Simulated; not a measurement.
# GaIr: further runs on the relaxed cell

An exercise on one series of results from a longer session: the logs are not shown, and one member is left open.

Computed with an electronic-structure code (DFT PBE, scalar-relativistic, plane waves, PAW, unless a step's input says otherwise).

2 further runs of the same task are left out: 2 set aside as unsound or not needed.

## The system as given

It takes space group Pm-3m (No. 221, cubic). Conventional cell: a = 3.056 Å, b = 3.056 Å, c = 3.056 Å, α = 90.00°, β = 90.00°, γ = 90.00°. Ga (site symmetry m-3m) is surrounded by 8 Ir at 2.65 Å. Ir (site symmetry m-3m) has 8 Ga at 2.65 Å as nearest neighbours.

As a file:

```cif
data_structure
_symmetry_space_group_name_H-M 'P 1'
_symmetry_Int_Tables_number 1
_cell_length_a 3.0564
_cell_length_b 3.0564
_cell_length_c 3.0564
_cell_angle_alpha 90.000
_cell_angle_beta 90.000
_cell_angle_gamma 90.000
_cell_volume 28.55
loop_
_atom_site_label
_atom_site_type_symbol
_atom_site_fract_x
_atom_site_fract_y
_atom_site_fract_z
_atom_site_occupancy
Ga1 Ga 0.00000 0.00000 0.00000 1
Ir1 Ir 0.50000 0.50000 0.50000 1
```

It is the result of an earlier relaxation at this level (volume 14.28 Å³/atom; gap on the mesh: none (metal)).

Set-up of the first run:

input.yaml

```yaml
crystal:
  lattice:
    - [3.0564115056, 0.0, 0.0]
    - [0.0, 3.0564115056, 0.0]
    - [0.0, 0.0, 3.0564115056]
  atoms:
    - { symbol: Ga, position: [0.0, 0.0, 0.0] }
    - { symbol: Ir, position: [0.5, 0.5, 0.5] }
basis:
  ecutwfc: 420
kpoints:
  mp_grid: { grid: [14, 14, 14] }
  band_path:
    path:
      - [[0.0, 0.0, 0.0], [0.0, 0.5, 0.0], [0.5, 0.5, 0.0], [0.0, 0.0, 0.0], [0.5, 0.5, 0.5], [0.0, 0.5, 0.0]]
      - [[0.5, 0.5, 0.5], [0.5, 0.5, 0.0]]
    npoints: 14
hamiltonian:
  xc: pbe
scf:
  occupations: { method: gaussian, width: 0.1 }
  n_extra_bands: 6
output:
  forces: true
  stress: true
  eigenvalues: true
  populations: true
  dos: { projected: true, de: 0.02, nscf_kmesh: { grid: [21, 21, 21] } }
  bader: true
  write_density: true
  write_potential: true
  elf: true
  volumetric_format: npy
```

Run with:

```bash
> dft run input.yaml --threads 1 --pin off --max-ram 2560MiB --backend cpu --events-out ev --progress --plain --runs-dir out
```

Among the steps run: Static run: bands, density of states and charges; The cell under PBEsol; The cell under LDA; The cell under PBE+D3(BJ).

One of the session's tables, all rows but one given; the rest of the session is left out.

It belongs to the step «One structure, several functionals». 

```
functional  a (Å)  b (Å)  c (Å)  volume (Å³/atom)
       PBE  3.056  3.056  3.056             14.28
    PBEsol      ?      ?      ?                 ?
       LDA  2.998  2.998  2.998             13.47
PBE+D3(BJ)  3.027  3.027  3.027             13.86
```

**Question.** Estimate the row for PBEsol.

As computed: a (Å): 3.019; b (Å): 3.019; c (Å): 3.019; volume (Å³/atom): 13.76. In the column «a (Å)» it lies between LDA (2.998) and PBE+D3(BJ) (3.027).

Wall times with 2 atoms in the input, where recorded: PBE cell relaxation, 28 s; LDA cell relaxation, 32 s; PBE+D3(BJ) cell relaxation, 32 s; PBEsol cell relaxation, 32 s; PBE single point, 35 s; PBE single point with spin-orbit coupling, 64 s. They ran on one thread of Arm Neoverse N1. This isn't a like-for-like benchmark. The hosts were shared, and the program was a development build.
